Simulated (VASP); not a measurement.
The system is GaAs.

```
As Ga
1.0
     3.99359    0.00000    0.00000
    -1.99680    3.45855    0.00000
     0.00000    0.00000    6.58611
As Ga
2 2
Direct
  0.66667 0.33333 0.87402
  0.33333 0.66667 0.37402
  0.66667 0.33333 0.49998
  0.33333 0.66667 0.99998
```

Measurements of this composition are mostly on another form, of space group No. 216.

```yaml
Program: VASP 6.6.1
Task: relaxation of cell and atoms
Functional: PBE
Potentials_or_basis: VASP PAW PBE potentials, release 64 (As_GW, Ga_d_GW)
Cutoff: 680 eV
k_mesh: 8 × 8 × 4
Occupations: fermi-dirac, width 0.05 eV
Spin: no spin polarisation
```

At the start: pressure 3.1 GPa; volume 22.74 Å³/atom.

Where does the relaxation end?

Over 5 steps the energy falls by 8.3 meV/atom and the volume is 23.71 Å³/atom (+4.3 %); space group P6_3mc (No. 186, to 0.05 Å).

Step by step:
| step | energy change (eV) | largest force (eV/Å) | pressure (GPa) | volume (Å³) |
| --- | --- | --- | --- | --- |
| 1 | 0.0000 | 0.0150 | 3.09 | 90.97 |
| 2 | -0.0258 | 0.0181 | -0.71 | 96.86 |
| 3 | -0.0334 | 0.0074 | 0.14 | 94.72 |
| 4 | -0.0333 | 0.0106 | -0.23 | 95.06 |
| 5 | -0.0334 | 0.0081 | 0.04 | 94.85 |

Final structure:
```yaml
crystal:
  lattice:
    - [4.05025, 0.00000, 0.00000]
    - [-2.02513, 3.50762, 0.00000]
    - [0.00000, 0.00000, 6.67619]
  atoms:
    - { symbol: As, position: [0.66667, 0.33333, 0.87394] }
    - { symbol: As, position: [0.33333, 0.66667, 0.37394] }
    - { symbol: Ga, position: [0.66667, 0.33333, 0.50006] }
    - { symbol: Ga, position: [0.33333, 0.66667, 0.00006] }
```

Timing: the PBE cell relaxation behind this (4 atoms in its input) took 5.3 min of wall time on one MPI rank of AMD EPYC 9R45 (Zen 5). Launch command: `mpirun -np 1 vasp_std > vasp.out`. The host was shared with other jobs.
